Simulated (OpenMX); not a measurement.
# Pd (Fm-3m) in OpenMX: reference runs, part 2 of 2

OpenMX 3.8.5.

### Step 4. Single point, PBE, 14.46 Å³/atom (volume scaled by 0.98)

Pd.dat reads:

```
System.CurrrentDirectory             ./
System.Name                          Pd
DATA.PATH                            ./DFT_DATA13
level.of.stdout                      1
level.of.fileout                     0
Species.Number                       1
<Definition.of.Atomic.Species
  Pd  Pd7.0-s3p2d2           Pd_PBE13
Definition.of.Atomic.Species>

Atoms.Number                         1
Atoms.SpeciesAndCoordinates.Unit     FRAC
<Atoms.SpeciesAndCoordinates
    1  Pd    0.0000000000    0.0000000000    0.0000000000   8.000  8.000
Atoms.SpeciesAndCoordinates>

Atoms.UnitVectors.Unit               Ang
<Atoms.UnitVectors
     0.0000000000    1.9334358480    1.9334358480
     1.9334358480    0.0000000000    1.9334358480
     1.9334358480    1.9334358480    0.0000000000
Atoms.UnitVectors>

scf.XcType                           GGA-PBE
scf.SpinPolarization                 off
scf.ElectronicTemperature            580.226
scf.maxIter                          100
scf.EigenvalueSolver                 band
scf.Kgrid                            13 13 13
scf.Mixing.Type                      rmm-diisk
scf.Init.Mixing.Weight               0.05
scf.Min.Mixing.Weight                0.001
scf.Max.Mixing.Weight                0.3
scf.Mixing.History                   25
scf.Mixing.StartPulay                8
scf.criterion                        1.0e-8
MD.Type                              nomd
scf.Ngrid                            27 27 27
scf.energycutoff                     400.0
```

Potentials or basis: OpenMX 2013 PBE set, Pd7.0-s3p2d2, fixed grid of 27 × 27 × 27 points.

Started as:

```sh
$ openmx Pd.dat -nt 1 > Pd.std
```

Pd.out:

```text
Required cutoff energy (Ryd) for 3D-grids = 404.2326
      Used cutoff energy (Ryd) for 3D-grids = 404.2326, 404.2326, 404.2326
  Num. of grids of a-, b-, and c-axes = 27, 27, 27

  Num.Grid1.    27
  Num.Grid2.    27
  Num.Grid3.    27

  Cell_Volume =     97.547423477917 (Bohr^3)
  GridVol     =      0.004955922546 (Bohr^3)
  Cell vectors (bohr) of the grid cell (gtv)
    gtv_a =  0.000000000000,  0.135320887749,  0.135320887749
    gtv_b =  0.135320887749,  0.000000000000,  0.135320887749
    gtv_c =  0.135320887749,  0.135320887749,  0.000000000000
    |gtv_a| =  0.191372634727
    |gtv_b| =  0.191372634727
    |gtv_c| =  0.191372634727

***********************************************************

[... 164 lines left out ...]
   sum over m      2.988535387  2.988535387   5.977070774   0.000000000
  px          1    0.093058833  0.093058833   0.186117667   0.000000000
  py          1    0.093058578  0.093058578   0.186117155   0.000000000
  pz          1    0.093058600  0.093058600   0.186117200   0.000000000
   sum over m      0.279176011  0.279176011   0.558352022   0.000000000
   sum over m+mul  3.267711398  3.267711398   6.535422795   0.000000000
  d3z^2-r^2   0    0.934584571  0.934584571   1.869169143   0.000000000
  dx^2-y^2    0    0.934584981  0.934584981   1.869169962   0.000000000
  dxy         0    0.881704780  0.881704780   1.763409560   0.000000000
  dxz         0    0.881705090  0.881705090   1.763410180   0.000000000
  dyz         0    0.881705435  0.881705435   1.763410871   0.000000000
   sum over m      4.514284858  4.514284858   9.028569715   0.000000000
  d3z^2-r^2   1   -0.005627219 -0.005627219  -0.011254439   0.000000000
  dx^2-y^2    1   -0.005627244 -0.005627244  -0.011254487   0.000000000
  dxy         1   -0.014301656 -0.014301656  -0.028603312   0.000000000
  dxz         1   -0.014301662 -0.014301662  -0.028603324   0.000000000
  dyz         1   -0.014301677 -0.014301677  -0.028603355   0.000000000
   sum over m     -0.054159458 -0.054159458  -0.108318917   0.000000000
   sum over m+mul  4.460125399  4.460125399   8.920250799   0.000000000

***********************************************************
       xyz-coordinates (Ang) and forces (Hartree/Bohr)
***********************************************************

<coordinates.forces
  1
    1    Pd     0.00000   0.00000   0.00000   0.000000000000 -0.000000000000  0.000000000000
coordinates.forces>

***********************************************************
       Fractional coordinates of the final structure
***********************************************************

     1     Pd     0.00000000000000   0.00000000000000   0.00000000000000
```

Hardware: 1 thread of Arm Neoverse V1, shared host.

What came out:

| Property | Result |
| --- | --- |
| Free energy | -2685.2986 eV |
| Band gap on the k mesh | none (metal or under the smearing width) |

Caveat: the basis of atomic orbitals isn't converged, which shifts pressures, moduli and gaps.

### Step 5. Single point, PBE, 15.05 Å³/atom (volume scaled by 1.02)

Pd.dat, as its differences from that of step 4:

```diff
@@ -18,5 +18,5 @@
 <Atoms.UnitVectors
-     0.0000000000    1.9334358480    1.9334358480
-     1.9334358480    0.0000000000    1.9334358480
-     1.9334358480    1.9334358480    0.0000000000
+     0.0000000000    1.9593911042    1.9593911042
+     1.9593911042    0.0000000000    1.9593911042
+     1.9593911042    1.9593911042    0.0000000000
 Atoms.UnitVectors>
```

Started as:

```sh
$ openmx Pd.dat -nt 1 > Pd.std
```

Hardware: 1 thread of Arm Neoverse V1, shared host.

Results (log left out):

```yaml
Free_energy: -2685.3441 eV
Band_gap_on_the_k_mesh: none (metal or under the smearing width)
```

Caveat: the basis of atomic orbitals isn't converged, which shifts pressures, moduli and gaps.

### Step 6. Single point, PBE, 14.16 Å³/atom (volume scaled by 0.96)

Pd.dat, as its differences from that of step 5:

```diff
@@ -18,5 +18,5 @@
 <Atoms.UnitVectors
-     0.0000000000    1.9593911042    1.9593911042
-     1.9593911042    0.0000000000    1.9593911042
-     1.9593911042    1.9593911042    0.0000000000
+     0.0000000000    1.9201927211    1.9201927211
+     1.9201927211    0.0000000000    1.9201927211
+     1.9201927211    1.9201927211    0.0000000000
 Atoms.UnitVectors>
```

Potentials or basis: OpenMX 2013 PBE set, Pd7.0-s3p2d2, fixed grid of 27 × 27 × 27 points.

Started as:

```sh
$ openmx Pd.dat -nt 1 > Pd.std
```

It converged, with:

```
Free energy            : -2685.2622 eV
Band gap on the k mesh : none (metal or under the smearing width)
```

Caveat: the basis of atomic orbitals isn't converged, which shifts pressures, moduli and gaps.

### Step 7. Single point, PBE, 15.34 Å³/atom (volume scaled by 1.04)

Pd.dat, as its differences from that of step 6:

```diff
@@ -18,5 +18,5 @@
 <Atoms.UnitVectors
-     0.0000000000    1.9201927211    1.9201927211
-     1.9201927211    0.0000000000    1.9201927211
-     1.9201927211    1.9201927211    0.0000000000
+     0.0000000000    1.9721147795    1.9721147795
+     1.9721147795    0.0000000000    1.9721147795
+     1.9721147795    1.9721147795    0.0000000000
 Atoms.UnitVectors>
```

Started as:

```sh
$ openmx Pd.dat -nt 1 > Pd.std
```

Hardware: 1 thread of Arm Neoverse V1, shared host.

Results (log left out):

```
Free energy            : -2685.3551 eV
Band gap on the k mesh : none (metal or under the smearing width)
```

Caveat: the basis of atomic orbitals isn't converged, which shifts pressures, moduli and gaps.

### Step 8. Single point, PBE, 13.87 Å³/atom (volume scaled by 0.94)

Pd.dat, as its differences from that of step 7:

```diff
@@ -18,5 +18,5 @@
 <Atoms.UnitVectors
-     0.0000000000    1.9721147795    1.9721147795
-     1.9721147795    0.0000000000    1.9721147795
-     1.9721147795    1.9721147795    0.0000000000
+     0.0000000000    1.9067643606    1.9067643606
+     1.9067643606    0.0000000000    1.9067643606
+     1.9067643606    1.9067643606    0.0000000000
 Atoms.UnitVectors>
```

Started as:

```sh
$ openmx Pd.dat -nt 1 > Pd.std
```

Results (log left out):

```yaml
Free_energy: -2685.2145 eV
Band_gap_on_the_k_mesh: none (metal or under the smearing width)
```

Caveat: the basis of atomic orbitals isn't converged, which shifts pressures, moduli and gaps.

### Step 9. Single point, PBE, 15.64 Å³/atom (volume scaled by 1.06)

Pd.dat, as its differences from that of step 8:

```diff
@@ -18,5 +18,5 @@
 <Atoms.UnitVectors
-     0.0000000000    1.9067643606    1.9067643606
-     1.9067643606    0.0000000000    1.9067643606
-     1.9067643606    1.9067643606    0.0000000000
+     0.0000000000    1.9846763588    1.9846763588
+     1.9846763588    0.0000000000    1.9846763588
+     1.9846763588    1.9846763588    0.0000000000
 Atoms.UnitVectors>
```

Potentials or basis: OpenMX 2013 PBE set, Pd7.0-s3p2d2, fixed grid of 27 × 27 × 27 points.

Started as:

```sh
$ openmx Pd.dat -nt 1 > Pd.std
```

It converged, with:

```yaml
Free_energy: -2685.3591 eV
Band_gap_on_the_k_mesh: none (metal or under the smearing width)
```

Caveat: the basis of atomic orbitals isn't converged, which shifts pressures, moduli and gaps.

### Step 10. Equation of state, PBE

No new run: the results of the series are fitted here.

It converged, with:

```yaml
Equilibrium_volume: "15.69 Å³/atom (rough: see the caveat)"
Bulk_modulus: 167 GPa (rough)
```

Energy against volume, from the lowest point:
```
volume (Å³/atom)  energy (meV/atom)
          13.865             144.60
          14.160              96.89
          14.455              60.51
          14.750              33.71
          15.045              14.96
          15.340               4.02
          15.635               0.00
```

Caveat: the minimum lies near or beyond the end of the volumes run; volumes in these bases differ from converged ones by about 1 %, for some elements by several; the basis of atomic orbitals isn't converged, which shifts pressures, moduli and gaps.

### Step 11. The runs side by side

```tsv
task	potentials or basis	cell	max SCF cycles	grid points, held for all volumes	gap on the mesh (eV)	pressure (GPa)
single point	OpenMX 2013 PBE set, Pd7.0-s3p2d2, grid cutoff 400 Ry	as given	100	-	none	12.3
single point	OpenMX 2013 PBE set, Pd7.0-s3p2d2, grid cutoff 400 Ry	cell strained at random at fixed volume	100	-	none	12.4
equation of state	OpenMX 2013 PBE set, Pd7.0-s3p2d2, fixed grid of 27 × 27 × 27 points	as given	-	27 × 27 × 27	-	-
```

Alike in all rows: level PBE; no spin polarisation; k mesh 13 × 13 × 13; smearing fermi-dirac 0.05 eV.

Caveats: the basis of atomic orbitals isn't converged, which shifts pressures, moduli and gaps; the minimum lies near or beyond the end of the volumes run (some runs); volumes in these bases differ from converged ones by about 1 %, for some elements by several (some runs).

Absolute energies hang on the potentials; compare differences alone.
